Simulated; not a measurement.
Input file:

```yaml
crystal:
  lattice:
    - [4.0003572374, 0.0126377935, 0.0412999787]
    - [-1.9892339685, 3.445430637, -1.2528e-05]
    - [0.0679, 0.0391783, 6.5928863]
  atoms:
    - { symbol: Ge, position: [0.0, 0.0, 0.0] }
    - { symbol: I, position: [0.32308931, 0.6615446551, 0.2495956518] }
    - { symbol: I, position: [0.67691069, 0.3384553449, 0.7504043482] }
basis:
  ecutwfc: 420
kpoints:
  mp_grid: { grid: [9, 9, 4] }
hamiltonian:
  xc: pbesol
scf:
  occupations: { method: gaussian, width: 0.02 }
output:
  forces: true
  stress: true
  eigenvalues: true
  populations: true
```

It can be run as
```bash
dft run input.yaml --threads 1 --pin off --backend cpu --events-out ev --progress --plain --runs-dir out  # memory cap (--max-ram) not shown
```

Method: DFT PBEsol, scalar-relativistic, plane waves, PAW.

Part of what the program printed, abridged:

```
Warning: 2 symmetry operations that the atoms keep within the bar at which the run's group was sought (crystal.symmetry.tolerance 1.0e-5, or twice it) were not taken beside the 2 unitary ones that the detection took (of a slab, those that keep its plane). ...
Pseudopotentials: kind: paw
Pseudopotential: Ge, paw, valence charge 14, recommended cutoff 420 eV (normal)
Pseudopotential: I, paw, valence charge 17, recommended cutoff 420 eV (normal)
Functional definition: PBEsol
Crystal: 3 atoms, lattice volume = 91.022 Å³
Basis set: ecut = 420 eV, 1781 PW (Γ), exchange–correlation on 54×54×90 points (8 copies of the dense FFT grid, shifted against one another)
Bands: 29, of which v1, the nominal top of the filled ones, is band 24 counted from 1 (23 counted from 0)
Symmetry: 2 space group operations
Space group: P-1 (ITA 2), of the structure as read, at distance tolerance 4.5e-5 Å
k-points: 163 of 324
Initial density: superposition of atomic densities (neutral atoms: chi_scale 0, normalization atom), corrected by the library's trained network
Initial wavefunctions: pseudopotential atomic-orbital guess
Functional: x = pbesol(κ = 0.804, μ = 0.12345679), c = pbesol(β = 0.046)
SCF iter   1: F=—  HF=-19118.821306 eV  |F-HF|=—  |Δ(HF+E_count)|=         —  Δρ=2.01e-3  dr2=4.64e-3  ethr=1.77e-3  ⟨swp⟩=7.5  Hψ=22377  notcnv=0
SCF iter   2: F=—  HF=-19118.817859 eV  |F-HF|=—  |Δ(HF+E_count)|=   3.45e-3  Δρ=1.11e-3  dr2=1.30e-3  ethr=9.66e-6  ⟨swp⟩=2.0  Hψ=8974  notcnv=0  defer=163
SCF iter   3: F=—  HF=-19118.817885 eV  |F-HF|=—  |Δ(HF+E_count)|=   2.60e-5  Δρ=3.00e-4  dr2=1.60e-4  ethr=2.72e-6  ⟨swp⟩=2.0  Hψ=9128  notcnv=0  defer=163
SCF iter   4: F=—  HF=-19118.817832 eV  |F-HF|=—  |Δ(HF+E_count)|=   5.31e-5  Δρ=1.27e-4  dr2=1.55e-5  ethr=3.33e-7  ⟨swp⟩=2.0  Hψ=8476  notcnv=0  defer=163
SCF iter   5: F=—  HF=-19118.817833 eV  |F-HF|=—  |Δ(HF+E_count)|=   1.16e-6  Δρ=6.59e-5  dr2=5.23e-6  ethr=3.24e-8  ⟨swp⟩=2.0  Hψ=8476  notcnv=0  defer=163
SCF iter   6: F=—  HF=-19118.817832 eV  |F-HF|=—  |Δ(HF+E_count)|=   7.05e-7  Δρ=1.30e-5  dr2=2.45e-7  ethr=1.09e-8  ⟨swp⟩=2.0  Hψ=8476  notcnv=0  defer=163
SCF iter   7: F=-19118.817833 eV  HF=-19118.817833 eV  |F-HF|=2.34e-8  |Δ(HF+E_count)|=   3.23e-7  Δρ=5.38e-6  dr2=5.78e-8  ethr=2.08e-10  ⟨swp⟩=10.1  Hψ=21137  notcnv=0
SCF 1 converged in 7 iterations: F = -19118.817833 eV  dr2 = 5.78e-8
SCF converged after 7 iterations
Free energy (F): -19118.817833 eV
Harris-Foulkes:  -19118.817833 eV  (|F-HF|=2.34e-8)
Internal energy: -19118.817833 eV  (E = F + TS)
E sigma→0 (E₀):  -19118.817833 eV
Fermi energy:    9.005735 eV
--- Per-component energies (eV) ---
  E_band       = -854.527710
  E_kinetic    = 492.113756
  E_local      = -6405.089731  (includes V_loc(G=0)·N_el)
  E_nonlocal   = 236.485930
  E_hartree    = 3139.412926
  E_xc         = -331.252059
  E_vxc        = -323.849705  (∫ρ·V_xc dr)
  E_paw        = -11444.542459  (= ΣΔE_a)
  E_vpaw       = -1133.010572  (= ΣTr[D̂ρ^β])
  E_aug_tail   = 0.000338  (compensation charges beyond the density's cutoff)
  E_ewald      = -4807.688754
  E_core_change = 1.742220  (= ΣΔE_core)
  E_smearing   =  0.000000  (= −TS)
--- Forces (eV/Å), atoms counted from 1 ---
  atom   1  Ge     0.00000000     0.00000000     0.00000000
  atom   2  I      0.01974348     0.01149742     0.91722783
  atom   3  I     -0.01974348    -0.01149742    -0.91722783
--- Stress (GPa, compression-positive) ---
        6.549967      -0.131788      -0.005429
       -0.131788       6.703073      -0.002530
       -0.005429      -0.002531       6.229058
  P = ⅓ Tr σ = 6.4940 GPa (64.940 kbar)
--- Band table (eV; the first three rows and the last of 163) ---
  k-point 0: bands = ["-36.8781", "-36.8776", "-36.8772", "-36.8769", "-36.8768", "-36.8761", "-36.8735", "-36.8733", "-36.8729", "-36.8727", "-16.2704", "-16.2699", "-16.2623", "-16.2578", "-16.2572", "-6.1984", "-4.8287", "0.5387", "6.3788", "6.4019", "6.5260", "6.6040", "6.6267", "6.8651", "10.0290", "10.6463", "10.6618", "14.1968", "15.2023"]
  k-point 1: bands = ["-36.8780", "-36.8775", "-36.8773", "-36.8770", "-36.8767", "-36.8762", "-36.8735", "-36.8733", "-36.8730", "-36.8726", "-16.2704", "-16.2699", "-16.2623", "-16.2578", "-16.2572", "-6.1195", "-4.9797", "0.8448", "5.4714", "6.3043", "6.3636", "6.6416", "6.6666", "7.7417", "9.9356", "10.5238", "10.5579", "14.4231", "14.9346"]
  k-point 2: bands = ["-36.8778", "-36.8776", "-36.8774", "-36.8771", "-36.8765", "-36.8765", "-36.8735", "-36.8733", "-36.8731", "-36.8725", "-16.2704", "-16.2699", "-16.2623", "-16.2578", "-16.2572", "-6.0185", "-5.1486", "1.2032", "4.7864", "6.2598", "6.3370", "6.7175", "6.7180", "8.1158", "9.8395", "10.4067", "10.4584", "14.1303", "14.8031"]
  k-point 162: bands = ["-36.8784", "-36.8777", "-36.8775", "-36.8768", "-36.8758", "-36.8756", "-36.8733", "-36.8732", "-36.8719", "-36.8716", "-16.2761", "-16.2702", "-16.2604", "-16.2571", "-16.2537", "-5.0125", "-4.5204", "-0.1915", "3.1891", "4.1165", "4.8876", "5.4273", "6.3002", "7.1984", "11.0726", "11.5633", "12.5527", "12.8699", "14.7157"]
--- Löwdin populations: 3 sites ---
  site symbol q [e]
     0     Ge     14.0056
     1      I     16.9286
     2      I     16.9286
  spilling = 0.002858 (of n_electrons = 48.000000)
```

The calculation finished and met its thresholds.

  The cell holds layers, and where no dispersion correction was added their binding is poorly described.

The PBEsol single point behind this (3 atoms in its input) took 23 s on one thread (processor not recorded). The program was a development build.
